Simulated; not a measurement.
# Two inputs for V2O5

Cell: a Materials Project structure (computed, not necessarily an observed phase), taken as it stands.

Space group C2/c (No. 15); a = 12.0512, b = 4.7243, c = 5.3924 Å, β = 103.65°.

```csv
site,Wyckoff,site symmetry,x,y,z
V,8f,1,0.3571,0.7403,0.7527
O5,8f,1,0.3900,0.0602,0.5176
O9,8f,1,0.2034,0.0702,0.1316
O13,4e,2,0.5000,0.6148,0.7500
```

One atom of each set is listed; the run and its k-mesh use a cell of 14 atoms with edges of 6.47, 6.47, 5.39 Å.

Reference run. The numbers come from a DFT calculation (PBE, plane waves and PAW, scalar-relativistic, 420 eV cutoff, Γ-centred 6×6×5 k-points, Fermi–Dirac smearing 0.02 eV).

**Question.** The input is changed as follows: `scf.n_extra_bands`: not typed → 32; `hamiltonian.hubbard`: not typed → {sites: [{species: V, l: d, u_eff: 6.0}], double_counting: amf}. What happens to V_zz (10²¹ V/m²) and η?

**Answer.** 

```
site  V_zz reference  η reference  V_zz changed  η changed
   V            3.83         0.55          4.46       0.64
  O5            1.62         0.79          1.92       0.61
  O9           -4.55         0.48         -4.70       0.70
 O13            3.65         0.91          4.21       0.58
```

The largest change of V_zz is on V, from 3.83 to 4.46. In per cent, |V_zz| changes by +17 on V, +3 to +18 on O (all sites that start above 0.5). Where |V_zz| stays above 0.1, η moves most on O13, from 0.91 to 0.58. SCF iterations: 9 and 12.

On the reference run: At this cell the PBE pressure is -6 GPa, so with PBE the cell would shrink if it were relaxed. The entry's cell may itself be off. The largest force is 1.2 eV/Å, so the atoms aren't at the calculated equilibrium and relaxing them would move these values.

Of two timed runs behind this (inputs of 14 atoms), the shorter took 29 s of wall time and the longer 49 s, on one thread of Intel Xeon Platinum 8375C (Ice Lake). Launch command: `dft run input.yaml --threads 1 --pin off --max-ram 2560MiB --backend cpu --events-out ev --progress --plain --runs-dir out`. The hosts were shared with other jobs. The program was a development build.
